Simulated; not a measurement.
# MgZnO2: energies, forces and stress near the listed structure

Method: DFT PBE, scalar-relativistic, plane waves, PAW.

### Step 1. The structure to begin with

The structure is trigonal, space group P3m1 (No. 156). The conventional cell has a = 3.306 Å, b = 3.306 Å, c = 5.209 Å, α = 90.00°, β = 90.00°, γ = 120.00°. Mg (site symmetry 3m) is surrounded by 4 O at 1.99 to 2.01 Å. Around Zn (site symmetry 3m) lie 4 O at 2.01 Å. O (site symmetry 3m) is surrounded by 3 Zn at 2.01 Å and 1 Mg at 2.01 Å. Around O (site symmetry 3m) lie 3 Mg at 1.99 Å and 1 Zn at 2.01 Å.

As a file:

```cif
data_structure
_symmetry_space_group_name_H-M 'P3m1'
_symmetry_Int_Tables_number 156
_cell_length_a 3.3057
_cell_length_b 3.3057
_cell_length_c 5.2091
_cell_angle_alpha 90.000
_cell_angle_beta 90.000
_cell_angle_gamma 120.000
_cell_volume 49.30
loop_
_atom_site_label
_atom_site_type_symbol
_atom_site_symmetry_multiplicity
_atom_site_Wyckoff_symbol
_atom_site_fract_x
_atom_site_fract_y
_atom_site_fract_z
_atom_site_occupancy
Mg1 Mg 1 b 0.33333 0.66667 0.49674 1
Zn1 Zn 1 c 0.66667 0.33333 0.00318 1
O1 O 1 b 0.33333 0.66667 0.88273 1
O2 O 1 c 0.66667 0.33333 0.38934 1
```

The structure comes from the Materials Project (structure only).

### Step 2. Strain and moves within the space group

The change: strain xx, yy, zz, yz, xz, xy = +5.5, +5.5, -3.5, +0.0, +0.0, +0.0 %; atoms moved by 0.06 Å root mean square, at most 0.08 Å.

Contents of input.yaml:

```yaml
crystal:
  lattice:
    - [3.4882420335, 0.0, 0.0]
    - [-1.7441210167, 3.0209062155, 0.0]
    - [0.0, 0.0, 5.027927502]
  atoms:
    - { symbol: Mg, position: [0.33333333, 0.66666667, 0.4821175371] }
    - { symbol: Zn, position: [0.66666667, 0.33333333, 0.010249654] }
    - { symbol: O, position: [0.33333333, 0.66666667, 0.8974281145] }
    - { symbol: O, position: [0.66666667, 0.33333333, 0.3822046943] }
basis:
  ecutwfc: 420
kpoints:
  mp_grid: { grid: [9, 9, 6] }
hamiltonian:
  xc: pbe
scf:
  occupations: { method: gaussian, width: 0.02 }
output:
  forces: true
  stress: true
  eigenvalues: true
```

Started as:

```console
$ dft run input.yaml --threads 1 --pin off --max-ram 1331MiB --backend cpu --events-out ev --progress --plain --runs-dir out
```

What time and memory should one allow on 1 thread of an x86-64 CPU, shared host?

About 10 s, with a peak of 0.39 GiB.
